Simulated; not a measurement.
# Debugging a calculation of NbInS2

Intended: NbInS2, PBE, plane waves and PAW. The input:

```yaml
crystal:
  lattice:
    - [3.3388606147, 0.0, 0.0]
    - [-1.6694303073, 2.891538112, 0.0]
    - [0.0, 0.0, 8.74560753]
  atoms:
    - { symbol: Nb, position: [0.6666666667, 0.3333333333, 0.5] }
    - { symbol: In, position: [0.3333333333, 0.6666666667, 0.0] }
    - { symbol: S, position: [0.3333333333, 0.6666666667, 0.67894648] }
    - { symbol: S, position: [0.3333333333, 0.6666666667, 0.32105352] }
basis:
  ecutwfc: 420
kpoints:
  mp_grid: { grid: [15, 15, 6] }
hamiltonian:
  xc: pbe
scf:
  occupations: { method: gaussian, width: 0.1 }
  max_iter: 2
  convergence: { accept_max_iter: true }
  initial_density: { chi_scale: 0, normalization: atom }
output:
  forces: true
  stress: true
  eigenvalues: true
```

From the log (HF is the Harris–Foulkes energy, dr2 the density residual in eV):

```text
Warning: output.stress: scf.convergence.accept_max_iter lets an SCF close with its threshold on dr2 unmet. What such a close leaves in the stress no threshold then bounds, and a free energy that looks settled does not show it. To mend it, remove scf.convergence.accept_max_iter
Pseudopotential: Nb, paw, valence charge 13, recommended cutoff 420 eV (normal)
Pseudopotential: In, paw, valence charge 13, recommended cutoff 420 eV (normal)
Pseudopotential: S, paw, valence charge 6, recommended cutoff 420 eV (normal)
Crystal: 4 atoms, lattice volume = 84.434 Å³
Basis set: ecut = 420 eV, 1685 PW (Γ), exchange–correlation on 48×48×120 points (8 copies of the dense FFT grid, shifted against one another)
Bands: 23, of which v1, the nominal top of the filled ones, is band 19 counted from 1 (18 counted from 0)
Symmetry: 12 space group operations
Space group: P-6m2 (ITA 187), of the structure as read, at distance tolerance 4.4e-5 Å
k-points: 108 of 1350 (time reversal used)
Initial density: superposition of atomic densities
SCF iter   1: HF=-11959.484390 eV  Δρ=6.04e-2  dr2=5.61e0
SCF iter   2: F=-11956.541928 eV  HF=-11958.234404 eV  Δρ=2.55e-2  dr2=1.98e0
stopped at the declared iteration budget: scf.max_iter = 2 spent with dr2 = 2.0e0 eV against the standard gate 1.0e-7 eV (scf.convergence.accept_max_iter; the run is reported unconverged — every observable carries the unconverged density's error)
SCF 1 stopped at its iteration budget after 2 iterations (unconverged): F = -11956.541928 eV  dr2 = 1.98e0
SCF stopped at the declared iteration budget after 2 iterations (unconverged)
Free energy (F): -11956.541928 eV
E sigma→0 (E₀):  -11956.539849 eV
Entropy (-TS):   -0.004159 eV (-1.040 meV/atom)
Fermi energy:    9.926692 eV
--- Forces (eV/Å), atoms counted from 1 ---
  atom   1  Nb    -0.00000000     0.00000000     0.00000000
  atom   2  In    -0.00000000    -0.00000000     0.00000000
  atom   3  S     -0.00000000    -0.00000000    -0.38508409
  atom   4  S     -0.00000000     0.00000000     0.38508409
--- Stress (GPa, compression-positive) ---
        2.119327       0.000000      -0.000000
        0.000000       2.119327      -0.000000
       -0.000000      -0.000000       0.327163
  P = ⅓ Tr σ = 1.5219 GPa (15.219 kbar)
```

Problem. What is wrong, and how is it cured?

Solution. The fault is an unconverged density accepted at the iteration limit. The numbers come from a density that isn't self-consistent. The cure is a higher limit and no acceptance.

The change to the input (which also takes the starting density of the reference run):

```diff
 scf:
-  max_iter: 2
-  convergence: { accept_max_iter: true }
-  initial_density: { chi_scale: 0, normalization: atom }
```

Result of the mended run: a pressure of 0.10 GPa, a largest force of 0.158 eV/Å, no gap.

Run times: of two timed runs behind this (inputs of 4 atoms; 1 unconverged or failed), the shorter lasted 4 s of wall time and the longer 5.3 s, on 2 threads (processor not recorded). The program was a development build.
